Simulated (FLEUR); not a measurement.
The system is MgBr2.

```
CELL_PARAMETERS angstrom
3.81000 0.00000 0.00000
-1.90500 3.29956 0.00000
0.00000 0.00000 6.26000
ATOMIC_POSITIONS crystal
Br 0.66667 0.33333 0.75000
Br 0.33333 0.66667 0.25000
Mg 0.00000 0.00000 0.00000
```

Base run:

```yaml
Program: FLEUR MaX-R8.1 (later development tree)
Functional: PBEsol
Potentials_or_basis: all-electron
Basis: FLAPW
Kmax: 4.43 1/bohr
k_mesh: 8 × 8 × 5
Occupations: fermi-dirac, width 0.05 eV
Spin: no spin polarisation
```

Its results: band gap on the k mesh 4.12 eV, direct.

Q: The run is repeated on the same cell with these changes: functional from PBEsol to LDA. What comes out?

A: Band gap on the k mesh 3.94 eV, direct.

Not every run made on this cell is shown here.

Timing: of two timed runs behind this (inputs of 3 atoms), the shorter took 50 s of wall time and the longer 70 s, on 4 MPI ranks of Arm Neoverse V2 or Intel Xeon Platinum 8259CL (Skylake/Cascade Lake). The hosts were shared with other jobs.
